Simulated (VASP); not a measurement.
# KNbO3 (P4mm) in VASP: notebook

The runs below take KNbO3 through Berry-phase polarisation, single point, optical spectrum, with PBE, r2SCAN+U.

All numbers are computed with VASP 6.6.1; they aren't measurements. Logs are shortened: lines on timing, memory, paths and dates and some standing lists are left out, and cuts for length are marked.

### 1 The structure

The structure is tetragonal, space group P4mm (No. 99). The conventional cell has a = 3.996 Å, b = 3.996 Å, c = 4.063 Å, α = 90.00°, β = 90.00°, γ = 90.00°. Nb (site symmetry 4mm) has 5 O at 1.85 to 2.00 Å as nearest neighbours. K (site symmetry 4mm) is surrounded by 12 O at 2.79 to 2.91 Å. O (site symmetry 2mm) has 2 Nb at 2.00 Å as nearest neighbours. O (site symmetry 4mm) is surrounded by 1 Nb at 1.85 Å.

Measurements of this composition are mostly on another form, of space group No. 38.

### 2 Berry-phase polarisation, PBE

File INCAR:

```
SYSTEM = KNbO3
ALGO = Normal
EDIFF = 1E-6
ENCUT = 520
GGA = PE
ISIF = 2
ISMEAR = 0
LASPH = .True.
LCALCPOL = .True.
LCHARG = .False.
LREAL = .False.
LWAVE = .False.
NELM = 100
PREC = Accurate
SIGMA = 0.02
```

File KPOINTS:

```
k-points
0
Gamma
  7 7 7
  0 0 0
```

File POSCAR:

```
KNbO3
1.0
    3.9960000000      0.0000000000      0.0000000000
    0.0000000000      3.9960000000      0.0000000000
    0.0000000000      0.0000000000      4.0630000000
Nb K O
1 1 3
Direct
    0.5000000000      0.5000000000      0.5000000000
    0.0000000000      0.0000000000      0.0180000000
    0.0000000000      0.5000000000      0.5400000000
    0.5000000000      0.0000000000      0.5400000000
    0.5000000000      0.5000000000      0.0440000000
```

Potentials or basis: VASP PAW PBE potentials, release 64 (Nb_sv, K_sv, O).

Started as:

```sh
$ cat potpaw_PBE.64/Nb_sv/POTCAR potpaw_PBE.64/K_sv/POTCAR potpaw_PBE.64/O/POTCAR > POTCAR
$ mpirun -np 1 vasp_std > vasp.out
```

OUTCAR:

```text
SYSTEM = KNbO3
   EDIFF = 1E-6
   ENCUT = 520
   GGA = PE
   ISIF = 2
   ISMEAR = 0
   LASPH = .True.
   LREAL = .False.
   NELM = 100
   PREC = Accurate

 ion  position               nearest neighbor table
   1  0.500  0.500  0.500-   5 1.85   4 2.00   3 2.00   4 2.00   3 2.00   5 2.21
   2  0.000  0.000  0.018-   3 2.79   4 2.79   3 2.79   4 2.79   5 2.83   5 2.83   5 2.83   5 2.83

   3  0.000  0.500  0.540-   1 2.00   1 2.00   2 2.79   2 2.79
   4  0.500  0.000  0.540-   1 2.00   1 2.00   2 2.79   2 2.79
   5  0.500  0.500  0.044-   1 1.85   1 2.21   2 2.83   2 2.83   2 2.83   2 2.83

  LATTYP: Found a simple tetragonal cell.
 ALAT       =     3.9960000000
 C/A-ratio  =     1.0167667668

  Lattice vectors:

 A1 = (   3.9960000000,   0.0000000000,   0.0000000000)
 A2 = (   0.0000000000,   3.9960000000,   0.0000000000)
 A3 = (   0.0000000000,   0.0000000000,   4.0630000000)

Analysis of symmetry for initial positions (statically):
=====================================================================
 Subroutine PRICEL returns:
 Original cell was already a primitive cell.

 Routine SETGRP: Setting up the symmetry group for a
 simple tetragonal supercell.

 Subroutine GETGRP returns: Found  8 space group operations
 (whereof  8 operations were pure point group operations)
 out of a pool of 16 trial point group operations.

The static configuration has the point symmetry C_4v.

Analysis of symmetry for dynamics (positions and initial velocities):
=====================================================================
 Subroutine PRICEL returns:
 Original cell was already a primitive cell.

 Routine SETGRP: Setting up the symmetry group for a
 simple tetragonal supercell.

 Subroutine GETGRP returns: Found  8 space group operations
 (whereof  8 operations were pure point group operations)
 out of a pool of 16 trial point group operations.

The dynamic configuration has the point symmetry C_4v.

 Subroutine INISYM returns: Found  8 space group operations
 (whereof  8 operations are pure point group operations),
 and found     1 'primitive' translations

----------------------------------------------------------------------------------------

                                     Primitive cell
[... 91 lines left out ...]
   ISPIN  =      1    spin polarized calculation?
   LNONCOLLINEAR =      F non collinear calculations
   LSORBIT =      F    spin-orbit coupling
   LASPH  =      T    aspherical Exc in radial PAW
   ENCUT  =  520.0 eV  38.22 Ry    6.18 a.u.   7.43  7.43  7.55*2*pi/ulx,y,z
   NELM   =    100;   NELMIN=  2; NELMDL= -5     # of ELM steps
   EDIFF  = 0.1E-05   stopping-criterion for ELM
   LREAL  =      F    real-space projection
   EDIFFG = 0.1E-04   stopping-criterion for IOM
   NSW    =      0    number of steps for IOM
   IBRION =     -1    ionic relax: 0-MD 1-quasi-New 2-CG
[... 8 lines left out ...]
   EMIN   =  10.00;   EMAX   =-10.00  energy-range for DOS
   EFERMI =   0.00;   METHOD = LEGACY
   ISMEAR =     0;   SIGMA  =   0.02  broadening in eV -4-tet -1-fermi 0-gaus
   EFERMI_NEDOS =   21; number of points for ismear=-14 and -15
   IALGO  =     38    algorithm
   IMIX   =      4    mixing-type and parameters
     AMIX     =   0.40;   BMIX     =  1.00
     AMIX_MAG =   1.60;   BMIX_MAG =  1.00
  volume/ion in A,a.u.               =      12.98        87.56
  Fermi-wavevector in a.u.,A,eV,Ry     =   1.393356  2.633062 26.414925  1.941442
  Thomas-Fermi vector in A             =   2.517010
   LORBIT       =      0    0 simple, 1 ext, 2 COOP (PROOUT), +10 PAW based schemes
   GGA     = PE    functional components
   LHFCALC =     F    Hartree Fock is set to
   AEXX    =    0.0000 exact exchange contribution
   IVDW    =     0    specifies the selected vdW correction
   LEPSILON=     F    determine dielectric tensor
   LRPA    =     F    only Hartree local field effects (RPA)
   LRPA       =     F
 non-spin polarized calculation
 Gauss-broadening in eV      SIGMA  =   0.02
  energy-cutoff  :      520.00
  volume of cell :       64.88
 maximum number of plane-waves:      1771
 NGX is ok and might be reduce to    30
   NGX = 15   NGY = 15   NGZ = 15

 number of electron      39.9999989 magnetization

 Free energy of the ion-electron system (eV)
  ---------------------------------------------------
  ext. energy  EPLUGINS =         0.00000000
  ---------------------------------------------------
  free energy    TOTEN  =       -38.86173688 eV

  energy without entropy =      -38.86173688  energy(sigma->0) =      -38.86173688

 E-fermi :   3.3034     XC(G=0): -10.7164

 val. band max:        3.2040941241   @ k =   0.4286   0.4286   0.4286
 cond. band min:       4.8646870921   @ k =   0.0000   0.0000   0.0000
 fundamental gap:      1.6605929680
 Fermi energy:         3.3033893809

 k-point     1 :       0.0000    0.0000    0.0000
  band No.  band energies     occupation
      1     -51.6241      2.00000
      2     -27.8041      2.00000
      3     -27.6725      2.00000
      4     -27.6725      2.00000
      5     -24.1608      2.00000
      6     -13.9290      2.00000
[... 637 lines left out ...]
     23       7.8817      0.00000
     24       9.8246      0.00000

 [... further k-points ...]

------------------------ aborting loop because EDIFF is reached ----------------------------------------

            Ionic dipole moment: p[ion]=(   -49.95000   -49.95000   -47.10642 ) |e| Angst

 Total electronic dipole moment: p[elc]=(     0.00000     0.00000     2.87167 ) |e| Angst

  FORCE on cell =-STRESS in cart. coord.  units (eV):
  Direction    XX          YY          ZZ          XY          YZ          ZX
  --------------------------------------------------------------------------------------
  -------------------------------------------------------------------------------------
  Total        0.9291089      0.9291089      2.0455686      0.0000000      0.0000000      0.0000000
  in kB       22.9445426     22.9445426     50.5157562      0.0000000      0.0000000      0.0000000
  external PRESSURE =      32.1349471 kB  Pullay stress =       0.0000000 kB

 VOLUME and BASIS-vectors are now :
 -----------------------------------------------------------------------------
  energy-cutoff  :      520.00
  volume of cell :       64.88
      direct lattice vectors                 reciprocal lattice vectors
     3.996000000  0.000000000  0.000000000     0.250250250  0.000000000  0.000000000
     0.000000000  3.996000000  0.000000000     0.000000000  0.250250250  0.000000000
     0.000000000  0.000000000  4.063000000     0.000000000  0.000000000  0.246123554

 POSITION                                       TOTAL-FORCE (eV/Angst)
 -----------------------------------------------------------------------------------
      1.99800      1.99800      2.03150         0.000000      0.000000      0.189219
      0.00000      0.00000      0.07313         0.000000     -0.000000     -0.018503
      0.00000      1.99800      2.19402        -0.000000     -0.000000     -0.020304
      1.99800      0.00000      2.19402         0.000000     -0.000000     -0.020304
      1.99800      1.99800      0.17877         0.000000     -0.000000     -0.130108
 -----------------------------------------------------------------------------------
    total drift:                                0.000000      0.000000     -0.000649

  FREE ENERGIE OF THE ION-ELECTRON SYSTEM (eV)
  ---------------------------------------------------
  free  energy   TOTEN  =       -38.8617368800 eV

  energy  without entropy=      -38.8617368800  energy(sigma->0) =      -38.86173688
```

stdout:

```text
POSCAR found type information on POSCAR NbK O
 POSCAR found :  3 types and       5 ions
 scaLAPACK will be used
 LDA part: xc-table for (Slater+PW92), standard interpolation
 POSCAR, INCAR and KPOINTS ok, starting setup
 FFT: planning ... GRIDC
 FFT: planning ... GRID_SOFT
 FFT: planning ... GRID
 WAVECAR not read
 entering main loop
 p_tot=( -0.499E+02 -0.499E+02 -0.442E+02 )
```

Wall time 73 s (1 thread of Intel Xeon Platinum 8488C (Sapphire Rapids), shared host); peak memory 0.24 GiB.

Dipole moments of the cell (e·Å, modulo the quantum): ionic -49.950, -49.950, -47.106; electronic 0.000, 0.000, 2.872

### 3 Single point, PBE, 12.46 Å³/atom (strain = -0.04)

File INCAR:

```
SYSTEM = KNbO3
PREC = Accurate
ENCUT = 520
EDIFF = 1E-7
ISMEAR = -1
SIGMA = 0.05
LREAL = .FALSE.
LASPH = .TRUE.
NELM = 80
ALGO = Normal
ISIF = 2
LWAVE = .FALSE.
LCHARG = .FALSE.
GGA = PE
```

File KPOINTS:

```
regular mesh
0
G
  5 5 5
  0 0 0
```

Edit POSCAR of step 2 so:

```diff
@@ -4,3 +4,3 @@
     0.0000000000      3.9960000000      0.0000000000
-    0.0000000000      0.0000000000      4.0630000000
+    0.0000000000      0.0000000000      3.9004800000
 Nb K O
```

Potentials or basis: VASP PAW PBE potentials, release 64 (Nb_sv, K_sv, O).

Started as:

```sh
$ cat potpaw_PBE.64/Nb_sv/POTCAR potpaw_PBE.64/K_sv/POTCAR potpaw_PBE.64/O/POTCAR > POTCAR
$ mpirun -np 1 vasp_std > vasp.out
```

Run time: 48 s. Hardware: 1 thread of Intel Xeon Platinum 8375C at 2.90GHz (Ice Lake), shared host; peak memory 0.17 GiB.

It converged, with:

```
Free energy            : -38.6241 eV
Pressure               : 12.2 GPa
Largest force          : 1.833 eV/Å
Band gap on the k mesh : 1.77 eV, indirect (least direct gap 2.42 eV)
```

Caveat: an odd mesh through Γ misses points on the zone boundary, where band edges often lie; forces of over 1 eV/Å show positions far from the minimum, so gaps and moduli don't describe the material at rest.

### 4 Single point, PBE, 12.72 Å³/atom (strain = -0.02)

INCAR is that of step 3.

KPOINTS is that of step 3.

Edit POSCAR of step 3 so:

```diff
@@ -4,3 +4,3 @@
     0.0000000000      3.9960000000      0.0000000000
-    0.0000000000      0.0000000000      3.9004800000
+    0.0000000000      0.0000000000      3.9817400000
 Nb K O
```

Started as:

```sh
$ cat potpaw_PBE.64/Nb_sv/POTCAR potpaw_PBE.64/K_sv/POTCAR potpaw_PBE.64/O/POTCAR > POTCAR
$ mpirun -np 1 vasp_std > vasp.out
```

It took 54 s on 1 thread of Intel Xeon Platinum 8375C at 2.90GHz (Ice Lake), shared host; peak memory 0.18 GiB.

It converged, with:

```
Free energy            : -38.7827 eV
Pressure               : 7.3 GPa
Largest force          : 0.919 eV/Å
Band gap on the k mesh : 1.75 eV, indirect (least direct gap 2.42 eV)
```

Caveat: an odd mesh through Γ misses points on the zone boundary, where band edges often lie.

[end of part 1 of 2]
